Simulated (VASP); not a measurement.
# Si: an input that fails (relaxed cell and band gap)

Si, Fd-3m (no. 227), 2 atoms in the cell.

INCAR:
```
ALGO = Normal
EDIFF = 1E-7
EDIFFG = -0.005
ENCUT = 600
GGA_COMPAT = False
IBRION = 2
ISIF = 3
ISMEAR = 0
LASPH = True
LCHARG = False
LREAL = False
LWAVE = False
NELM = 80
NSW = 20
PREC = Accurate
SIGMA = 0.02
XC = PBE_X LYP_C
```

KPOINTS:
```
k-points
0
Gamma
  7 7 7
```

POSCAR:
```
Si
1.0
    0.0000000000      2.7218511865      2.7218511865
    2.7218511865      0.0000000000      2.7218511865
    2.7218511865      2.7218511865      0.0000000000
Si
2
Direct
    0.5000000000      0.5000000000      0.5000000000
    0.7500000000      0.7500000000      0.7500000000
```

Commands:
```
cat potpaw_PBE.64/Si/POTCAR > POTCAR
mpirun -np 1 vasp_std > vasp.out
```

VASP stops with:
```
Error: One of the selected functionals does not exist. ---->  I REFUSE TO CONTINUE WITH THIS SICK JOB ... BYE!!! <----
```

Cause: unknown component.

Run time: the VASP run behind this (2 atoms in its input) lasted 0.5 s of wall time on one MPI rank of Intel Xeon 6975P-C (Granite Rapids). The host was shared, so the time is rough.
